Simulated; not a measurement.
# BeSe under changes of volume

One of the cells (16.290 Å³/atom); the others are scaled copies at fixed shape and fractional positions:

```
Se Be
1.0
     0.00000    2.53500    2.53500
     2.53500    0.00000    2.53500
     2.53500    2.53500    0.00000
Se Be
1 1
Cartesian
  3.8025 3.8025 3.8025
  0.0000 0.0000 0.0000
```

* Program: an electronic-structure code
* Functional: PBE
* Potentials or basis: built-in PAW
* Cutoff: 420 eV (not typed: the program's choice for these potentials)
* k mesh: 9 × 9 × 9
* Occupations: fermi-dirac, width 0.05 eV
* Spin: no spin polarisation

```csv
volume (Å³/atom),energy over the lowest point (meV/atom),pressure (GPa),gap on the mesh (eV)
15.313,?,?,?
15.639,46.82,9.6,2.52
15.965,29.66,7.4,2.57
16.290,16.77,5.4,2.62
16.616,7.74,3.5,2.66
16.942,2.26,1.9,2.70
17.268,0.00,0.4,2.74
```

Problem. What does the run at 15.313 Å³/atom give?

Solution. Energy over the lowest point 68.66 meV/atom; pressure 12.0 GPa; gap on the mesh 2.47 eV.

Worked out: A Birch-Murnaghan fit of order 3 (a polynomial in V^(-2/3)) to the other rows has its minimum at 17.35 Å³/atom, just outside them, with B0 = V·E''(V) = 76 GPa and B' = 3.8. It gives 68.67 meV/atom at 15.313 Å³/atom, against the run's 68.66, and -dE/dV = 12.0 GPa, against 12.0. A straight line through the other rows of the gap, of slope 2.21 eV per unit of ln V, extrapolates to 2.48 eV, against the run's 2.47.

Energies are extrapolated to zero smearing.

Caveats: odd divisions of the mesh miss points on the zone boundary, where band edges often lie, so the gap on the mesh can be too wide.

A mesh can miss the band edges. Spin-orbit coupling on Se is left out.

Cost: 7 timed runs behind this (PBE single point; inputs of 2 atoms) took 0.88 to 1 s of wall time each (median 0.94 s), on 2 threads of Arm Neoverse V1. Launch command: `dft run input.yaml --threads 2 --pin off --max-ram 5120MiB --backend cpu --events-out ev --progress --plain --runs-dir out`. The hosts were shared, so the times are rough. The program was a development build.
